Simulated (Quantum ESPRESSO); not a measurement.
# AlCu (Pm-3m) in Quantum ESPRESSO: a series of runs

The runs below take AlCu through band structure, single point, equation of state, with LDA.

Program: Quantum ESPRESSO 7.5. These are calculated values, not measurements. Logs are shortened: lines on timing, memory, paths and dates and some standing lists are left out, and cuts for length are marked.

## Step 1: The structure

The structure is cubic, space group Pm-3m (No. 221). The conventional cell has a = 2.998 Å, b = 2.998 Å, c = 2.998 Å, α = 90.00°, β = 90.00°, γ = 90.00°. Cu (site symmetry m-3m) is surrounded by 8 Al at 2.60 Å. Around Al (site symmetry m-3m) lie 8 Cu at 2.60 Å.

The cell comes from a database or a generator and needn't be the stable form of this composition.

## Step 2: Band structure, LDA

pw.in

```
&CONTROL
  calculation = 'scf'
  prefix = 'pwscf'
  outdir = './tmp'
  pseudo_dir = './pseudo'
  tprnfor = .true.
  tstress = .true.
  disk_io = 'low'
/
&SYSTEM
  ibrav = 0
  nat = 2
  ntyp = 2
  ecutwfc = 56
  ecutrho = 448
  nbnd = 18
  occupations = 'smearing'
  smearing = 'fd'
  degauss = 0.00367493
/
&ELECTRONS
  conv_thr = 4d-10
  electron_maxstep = 120
  mixing_beta = 0.5
/
ATOMIC_SPECIES
Cu    63.5460 cu_lda_v1.2.uspp.F.UPF
Al    26.9815 al_lda_v1.uspp.F.UPF
CELL_PARAMETERS bohr
   5.6644710661    0.0000000000    0.0000000000
   0.0000000000    5.6644710661    0.0000000000
   0.0000000000    0.0000000000    5.6644710661
ATOMIC_POSITIONS bohr
Cu     2.8322355331    2.8322355331    2.8322355331
Al     0.0000000000    0.0000000000    0.0000000000
K_POINTS automatic
9 9 9 0 0 0
```

bands.in

```
&CONTROL
  calculation = 'bands'
  prefix = 'pwscf'
  outdir = './tmp'
  pseudo_dir = './pseudo'
  disk_io = 'low'
  verbosity = 'high'
/
&SYSTEM
  ibrav = 0
  nat = 2
  ntyp = 2
  ecutwfc = 56
  ecutrho = 448
  nbnd = 18
  occupations = 'smearing'
  smearing = 'fd'
  degauss = 0.00367493
/
&ELECTRONS
  conv_thr = 1d-08
  electron_maxstep = 120
  mixing_beta = 0.5
  diago_full_acc = .true.
  startingwfc = 'random'
/
ATOMIC_SPECIES
Cu    63.5460 cu_lda_v1.2.uspp.F.UPF
Al    26.9815 al_lda_v1.uspp.F.UPF
CELL_PARAMETERS bohr
   5.6644710661    0.0000000000    0.0000000000
   0.0000000000    5.6644710661    0.0000000000
   0.0000000000    0.0000000000    5.6644710661
ATOMIC_POSITIONS bohr
Cu     2.8322355331    2.8322355331    2.8322355331
Al     0.0000000000    0.0000000000    0.0000000000
K_POINTS crystal
60
 0.0000000000  0.0000000000  0.0000000000 1
 0.0000000000  0.0714285714  0.0000000000 1
 0.0000000000  0.1428571429  0.0000000000 1
 0.0000000000  0.2142857143  0.0000000000 1
 0.0000000000  0.2857142857  0.0000000000 1
 0.0000000000  0.3571428571  0.0000000000 1
 0.0000000000  0.4285714286  0.0000000000 1
 0.0000000000  0.5000000000  0.0000000000 1
 0.0714285714  0.5000000000  0.0000000000 1
 0.1428571429  0.5000000000  0.0000000000 1
 0.2142857143  0.5000000000  0.0000000000 1
 0.2857142857  0.5000000000  0.0000000000 1
 0.3571428571  0.5000000000  0.0000000000 1
 0.4285714286  0.5000000000  0.0000000000 1
 0.5000000000  0.5000000000  0.0000000000 1
 0.4545454545  0.4545454545  0.0000000000 1
 0.4090909091  0.4090909091  0.0000000000 1
 0.3636363636  0.3636363636  0.0000000000 1
 0.3181818182  0.3181818182  0.0000000000 1
 0.2727272727  0.2727272727  0.0000000000 1
 0.2272727273  0.2272727273  0.0000000000 1
 0.1818181818  0.1818181818  0.0000000000 1
 0.1363636364  0.1363636364  0.0000000000 1
 0.0909090909  0.0909090909  0.0000000000 1
 0.0454545455  0.0454545455  0.0000000000 1
 0.0000000000  0.0000000000  0.0000000000 1
 0.0357142857  0.0357142857  0.0357142857 1
 0.0714285714  0.0714285714  0.0714285714 1
 0.1071428571  0.1071428571  0.1071428571 1
 0.1428571429  0.1428571429  0.1428571429 1
 0.1785714286  0.1785714286  0.1785714286 1
 0.2142857143  0.2142857143  0.2142857143 1
 0.2500000000  0.2500000000  0.2500000000 1
 0.2857142857  0.2857142857  0.2857142857 1
 0.3214285714  0.3214285714  0.3214285714 1
 0.3571428571  0.3571428571  0.3571428571 1
 0.3928571429  0.3928571429  0.3928571429 1
 0.4285714286  0.4285714286  0.4285714286 1
 0.4642857143  0.4642857143  0.4642857143 1
 0.5000000000  0.5000000000  0.5000000000 1
 0.4545454545  0.5000000000  0.4545454545 1
 0.4090909091  0.5000000000  0.4090909091 1
 0.3636363636  0.5000000000  0.3636363636 1
 0.3181818182  0.5000000000  0.3181818182 1
 0.2727272727  0.5000000000  0.2727272727 1
 0.2272727273  0.5000000000  0.2272727273 1
 0.1818181818  0.5000000000  0.1818181818 1
 0.1363636364  0.5000000000  0.1363636364 1
 0.0909090909  0.5000000000  0.0909090909 1
 0.0454545455  0.5000000000  0.0454545455 1
 0.0000000000  0.5000000000  0.0000000000 1
 0.5000000000  0.5000000000  0.0000000000 1
 0.5000000000  0.5000000000  0.0625000000 1
 0.5000000000  0.5000000000  0.1250000000 1
 0.5000000000  0.5000000000  0.1875000000 1
 0.5000000000  0.5000000000  0.2500000000 1
 0.5000000000  0.5000000000  0.3125000000 1
 0.5000000000  0.5000000000  0.3750000000 1
 0.5000000000  0.5000000000  0.4375000000 1
 0.5000000000  0.5000000000  0.5000000000 1
```

Potentials or basis: GBRV 1.5 LDA.

Run with:

```console
> OMP_NUM_THREADS=1 pw.x -in pw.in > pw.out
> OMP_NUM_THREADS=1 pw.x -in bands.in > bands.out
```

pw.out:

```text
This program is part of the open-source Quantum ESPRESSO suite
     for quantum simulation of materials; please cite
[... 9 lines left out ...]
     --------------------
     sticks:   dense  smooth     PW     G-vecs:    dense   smooth      PW
     Sum        1137     577    177                29039    10395    1791

     Using Slab Decomposition

     bravais-lattice index     =            0
     lattice parameter (alat)  =       5.6645  a.u.
     unit-cell volume          =     181.7515 (a.u.)^3
     number of atoms/cell      =            2
     number of atomic types    =            2
     number of electrons       =        22.00
     number of Kohn-Sham states=           18
     kinetic-energy cutoff     =      56.0000  Ry
     charge density cutoff     =     448.0000  Ry
     scf convergence threshold =      4.0E-10
     mixing beta               =       0.5000
     number of iterations used =            8  plain     mixing
     Exchange-correlation= SLA  PZ   NOGX NOGC
                           (   1   1   0   0   0   0   0)

     celldm(1)=   5.664471  celldm(2)=   0.000000  celldm(3)=   0.000000
     celldm(4)=   0.000000  celldm(5)=   0.000000  celldm(6)=   0.000000

     crystal axes: (cart. coord. in units of alat)
               a(1) = (   1.000000   0.000000   0.000000 )
               a(2) = (   0.000000   1.000000   0.000000 )
               a(3) = (   0.000000   0.000000   1.000000 )

     reciprocal axes: (cart. coord. in units 2 pi/alat)
               b(1) = (  1.000000  0.000000  0.000000 )
               b(2) = (  0.000000  1.000000  0.000000 )
               b(3) = (  0.000000  0.000000  1.000000 )

     PseudoPot. # 1 for Cu read from file:
     cu_lda_v1.2.uspp.F.UPF
     Pseudo is Ultrasoft + core correction, Zval = 19.0
     Generated by new atomic code, or converted to UPF format
     Using radial grid of  867 points,  6 beta functions with:
                l(1) =   0
                l(2) =   0
                l(3) =   1
                l(4) =   1
                l(5) =   2
                l(6) =   2
     Q(r) pseudized with  8 coefficients,  rinner =    1.150   1.150   1.150
                                                       1.150   1.150

     PseudoPot. # 2 for Al read from file:
     al_lda_v1.uspp.F.UPF
     Pseudo is Ultrasoft + core correction, Zval =  3.0
     Generated by new atomic code, or converted to UPF format
     Using radial grid of  893 points,  3 beta functions with:
                l(1) =   0
                l(2) =   1
                l(3) =   2
     Q(r) pseudized with  8 coefficients,  rinner =    0.900   0.900   0.900
                                                       0.900   0.900

     atomic species   valence    mass     pseudopotential
     Cu               19.00    63.54600     Cu( 1.00)
     Al                3.00    26.98150     Al( 1.00)

     48 Sym. Ops., with inversion, found

   Cartesian axes

     site n.     atom                  positions (alat units)
         1        Cu     tau(   1) = (   0.5000000   0.5000000   0.5000000  )
         2        Al     tau(   2) = (   0.0000000   0.0000000   0.0000000  )

     number of k points=    35  Fermi-Dirac smearing, width (Ry)=  0.0037
                       cart. coord. in units 2pi/alat
        k(    1) = (   0.0000000   0.0000000   0.0000000), wk =   0.0027435
        k(    2) = (   0.0000000   0.0000000   0.1111111), wk =   0.0164609
        k(    3) = (   0.0000000   0.0000000   0.2222222), wk =   0.0164609
        k(    4) = (   0.0000000   0.0000000   0.3333333), wk =   0.0164609
        k(    5) = (   0.0000000   0.0000000   0.4444444), wk =   0.0164609
        k(    6) = (   0.0000000   0.1111111   0.1111111), wk =   0.0329218
[... 27 lines left out ...]
        k(   34) = (   0.3333333   0.4444444   0.4444444), wk =   0.0658436
        k(   35) = (   0.4444444   0.4444444   0.4444444), wk =   0.0219479

     Dense  grid:    29039 G-vectors     FFT dimensions: (  40,  40,  40)

     Smooth grid:    10395 G-vectors     FFT dimensions: (  27,  27,  27)

     Initial potential from superposition of free atoms

     starting charge      20.9978, renormalised to      22.0000
     Starting wfcs are   17 randomized atomic wfcs +    1 random wfcs

     Self-consistent Calculation

     iteration #  1     ecut=    56.00 Ry     beta= 0.50
     Davidson diagonalization with overlap
     ethr =  1.00E-02,  avg # of iterations =  5.7

     total energy              =    -405.08362329 Ry
     estimated scf accuracy    <       8.64007201 Ry

     iteration #  2     ecut=    56.00 Ry     beta= 0.50
     Davidson diagonalization with overlap
     ethr =  1.00E-02,  avg # of iterations =  3.0

     total energy              =    -409.76834030 Ry
     estimated scf accuracy    <      11.99638824 Ry

     iteration #  3     ecut=    56.00 Ry     beta= 0.50
     Davidson diagonalization with overlap
     ethr =  1.00E-02,  avg # of iterations =  2.0

     total energy              =    -410.31853040 Ry
     estimated scf accuracy    <       1.94277530 Ry

     iteration #  4     ecut=    56.00 Ry     beta= 0.50
     Davidson diagonalization with overlap
     ethr =  8.83E-03,  avg # of iterations =  1.0

     total energy              =    -410.32664770 Ry
     estimated scf accuracy    <       0.77192746 Ry

     iteration #  5     ecut=    56.00 Ry     beta= 0.50
     Davidson diagonalization with overlap
     ethr =  3.51E-03,  avg # of iterations =  1.1

     total energy              =    -410.12644983 Ry
     estimated scf accuracy    <       0.71450120 Ry

     iteration #  6     ecut=    56.00 Ry     beta= 0.50
     Davidson diagonalization with overlap
     ethr =  3.25E-03,  avg # of iterations =  1.8

     total energy              =    -410.20549516 Ry
     estimated scf accuracy    <       0.01070602 Ry

     iteration #  7     ecut=    56.00 Ry     beta= 0.50
     Davidson diagonalization with overlap
     ethr =  4.87E-05,  avg # of iterations =  4.0
[... 74 lines left out ...]
     iteration # 18     ecut=    56.00 Ry     beta= 0.50
     Davidson diagonalization with overlap
     ethr =  8.62E-11,  avg # of iterations =  1.6

     total energy              =    -410.21392165 Ry
     estimated scf accuracy    <       0.00000002 Ry

     iteration # 19     ecut=    56.00 Ry     beta= 0.50
     Davidson diagonalization with overlap
     ethr =  8.62E-11,  avg # of iterations =  1.0

     total energy              =    -410.21392165 Ry
     estimated scf accuracy    <       0.00000001 Ry

     iteration # 20     ecut=    56.00 Ry     beta= 0.50
     Davidson diagonalization with overlap
     ethr =  6.37E-11,  avg # of iterations =  1.0

     total energy              =    -410.21392165 Ry
     estimated scf accuracy    <          3.9E-09 Ry

     iteration # 21     ecut=    56.00 Ry     beta= 0.50
     Davidson diagonalization with overlap
     ethr =  1.77E-11,  avg # of iterations =  1.2

     total energy              =    -410.21392165 Ry
     estimated scf accuracy    <          5.6E-10 Ry

     iteration # 22     ecut=    56.00 Ry     beta= 0.50
     Davidson diagonalization with overlap
     ethr =  2.54E-12,  avg # of iterations =  2.1

     End of self-consistent calculation

          k = 0.0000 0.0000 0.0000 (  1309 PWs)   bands (ev):

  -100.7032 -58.5294 -58.5294 -58.5294   0.9183   7.5250   7.5250   8.5455
     8.5455   8.5455  16.1745  16.1745  16.1745  18.8786  18.8786  22.0003
    30.6735  30.6735

          k = 0.0000 0.0000 0.1111 (  1301 PWs)   bands (ev):

  -100.7032 -58.5303 -58.5293 -58.5293   1.1269   7.5321   7.5545   8.4883
     8.4883   8.5516  14.3152  16.4267  16.4267  18.9496  20.2188  23.0035
    28.6110  28.6110

          k = 0.0000 0.0000 0.2222 (  1289 PWs)   bands (ev):

  -100.7030 -58.5327 -58.5291 -58.5291   1.7471   7.4706   7.6301   8.3505
     8.3505   8.5672  11.8345  17.1508  17.1508  19.1538  21.2256  25.9535
    26.0052  26.0052

          k = 0.0000 0.0000 0.3333 (  1310 PWs)   bands (ev):

  -100.7029 -58.5355 -58.5289 -58.5289   2.7584   6.9791   7.7177   8.2047
     8.2047   8.5847  10.0183  18.2789  18.2789  19.4467  22.1336  23.6392
    23.6392  26.6597

          k = 0.0000 0.0000 0.4444 (  1266 PWs)   bands (ev):

  -100.7028 -58.5372 -58.5288 -58.5288   4.1131   5.6738   7.7761   8.1152
     8.1152   8.5964   9.3339  19.6933  19.7434  19.7434  21.5681  21.5681
    23.2881  24.8715

          k = 0.0000 0.1111 0.1111 (  1297 PWs)   bands (ev):

  -100.7031 -58.5303 -58.5302 -58.5292   1.3345   7.5615   7.5689   8.4240
     8.4832   8.5080  14.3219  14.7724  16.6753  19.6259  21.3792  23.6061
    26.6216  28.4656

          k = 0.0000 0.1111 0.2222 (  1292 PWs)   bands (ev):

  -100.7030 -58.5327 -58.5301 -58.5291   1.9507   7.5165   7.6463   8.2799
     8.3582   8.5161  12.0171  15.2205  17.3904  19.9640  22.6791  24.0996
    26.1312  26.1409

          k = 0.0000 0.1111 0.3333 (  1283 PWs)   bands (ev):

  -100.7029 -58.5354 -58.5299 -58.5289   2.9540   7.0519   7.7422   8.1732
     8.2161   8.5357  10.1382  16.2096  18.5065  20.1096  22.0843  23.6201
    23.7987  26.7720
[... 133 lines left out ...]
          k = 0.2222 0.4444 0.4444 (  1290 PWs)   bands (ev):

  -100.7023 -58.5363 -58.5363 -58.5315   6.3331   7.3453   7.4338   8.0699
     8.8263   9.5891  10.4407  12.2326  13.2785  17.8418  19.5684  19.7063
    22.2206  30.1451

          k = 0.3333 0.3333 0.3333 (  1277 PWs)   bands (ev):

  -100.7023 -58.5345 -58.5344 -58.5344   5.7466   7.3864   7.3864   8.4664
     8.4664   8.6356  12.5724  12.5724  13.9247  17.8654  17.8654  18.4778
    23.5269  31.3872

          k = 0.3333 0.3333 0.4444 (  1287 PWs)   bands (ev):

  -100.7022 -58.5362 -58.5343 -58.5343   6.3523   7.1979   7.2782   8.4900
     8.5719   9.4938  10.9260  13.9728  14.6107  15.8116  16.4353  19.2157
    21.6658  32.0075

          k = 0.3333 0.4444 0.4444 (  1304 PWs)   bands (ev):

  -100.7021 -58.5361 -58.5361 -58.5342   6.6539   7.1484   7.1653   8.5500
     8.8580  10.4549  11.6102  12.7362  13.8976  15.7098  17.1626  17.4936
    19.6850  33.3179

          k = 0.4444 0.4444 0.4444 (  1304 PWs)   bands (ev):

  -100.7020 -58.5359 -58.5359 -58.5359   6.8825   7.0310   7.0310   8.8702
     8.8702  11.6420  12.9628  12.9628  13.8875  15.1951  15.1951  15.9442
    17.7344  35.8991

     the Fermi energy is    12.3299 ev

!    total energy              =    -410.21392165 Ry
     estimated scf accuracy    <          1.3E-11 Ry
     smearing contrib. (-TS)   =      -0.00052187 Ry
     internal energy E=F+TS    =    -410.21339978 Ry

     The total energy is F=E-TS. E is the sum of the following terms:
     one-electron contribution =    -352.25415322 Ry
     hartree contribution      =     185.99082907 Ry
     xc contribution           =     -42.48011406 Ry
     ewald contribution        =    -201.46996157 Ry

     convergence has been achieved in  22 iterations

     Forces acting on atoms (cartesian axes, Ry/au):

     atom    1 type  1   force =     0.00000000    0.00000000    0.00000000
     atom    2 type  2   force =     0.00000000    0.00000000    0.00000000

     Total force =     0.000000     Total SCF correction =     0.000000

     Computing stress (Cartesian axis) and pressure

          total   stress  (Ry/bohr**3)                   (kbar)     P=      -84.80
  -0.00057648   0.00000000   0.00000000          -84.80        0.00        0.00
   0.00000000  -0.00057648   0.00000000            0.00      -84.80        0.00
   0.00000000   0.00000000  -0.00057648            0.00        0.00      -84.80

=------------------------------------------------------------------------------=
   JOB DONE.
=------------------------------------------------------------------------------=
```

It took 54 s on 1 thread of Intel Xeon at 2.70GHz, shared host; peak memory 0.16 GiB.

What came out:

| Item | Value |
| --- | --- |
| Free energy | -5581.2447 eV |
| Pressure | -8.5 GPa |
| Band gap on the k mesh | none (metal or under the smearing width) |

Levels at the corners of the path, in eV from the Fermi level:
| point | band 9 | band 10 | band 11 | band 12 | band 13 | band 14 |
| --- | --- | --- | --- | --- | --- | --- |
| Γ | -3.78 | -3.78 | 3.84 | 3.84 | 3.84 | 6.55 |
| X | -4.23 | -3.73 | -3.06 | 7.40 | 8.11 | 8.11 |
| M | -3.61 | -3.61 | -3.41 | -0.79 | -0.06 | 9.93 |
| Γ | -3.78 | -3.78 | 3.84 | 3.84 | 3.84 | 6.55 |
| R | -3.39 | 0.87 | 0.87 | 0.87 | 1.70 | 2.33 |
| X | -4.23 | -3.73 | -3.06 | 7.40 | 8.11 | 8.11 |
| M | -3.61 | -3.61 | -3.41 | -0.79 | -0.06 | 9.93 |
| R | -3.39 | 0.87 | 0.87 | 0.87 | 1.70 | 2.33 |

[end of part 1 of 2]
